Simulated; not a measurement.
Input and command of a calculation (plane waves; scalar-relativistic PAW potentials unless the input names others):

```yaml
crystal:
  lattice:
    - [0.0, 2.0279211515, 1.9265250939]
    - [2.0279211515, 0.0, 1.9265250939]
    - [2.0279211515, 2.0279211515, 0.0]
  atoms:
    - { symbol: Ti, position: [0.0, 0.0, 0.0] }
basis:
  ecutwfc: 420
kpoints:
  mp_grid: { grid: [26, 26, 26] }
hamiltonian:
  xc: pbesol
scf:
  occupations: { method: fermi_dirac, width: 0.3 }
  n_extra_bands: 0
  max_iter: 80
output:
  forces: true
  eigenvalues: true
  stress: true
```

```bash
dft run input.yaml --threads 2 --pin off --max-ram 5120MiB --backend cpu --events-out ev --progress --plain --runs-dir out
```

Q: Will this input run?

A: The program refuses it, because of too few bands (scf.n_extra_bands: not typed → 0). Also changed, but not at fault: scf.occupations: {"method": "gaussian", "width": 0.15} → {"method": "fermi_dirac", "width": 0.3}. With the sound run's settings it is accepted.

Abridged log:
```
Error: inconsistent input (scf.n_extra_bands, scf.occupations.method): n_bands = 6 leaves no empty band above the 6 bands per channel that the deck's 12 electrons occupy, and the occupations search for the Fermi level (a smearing at a finite width, or tetrahedra): a level found among occupied bands alone can fill a metal as an insulator; raise scf.n_extra_bands until at least 7 bands are solved (omitted, it auto-derives to 11) (see scf.n_extra_bands in the input reference)
```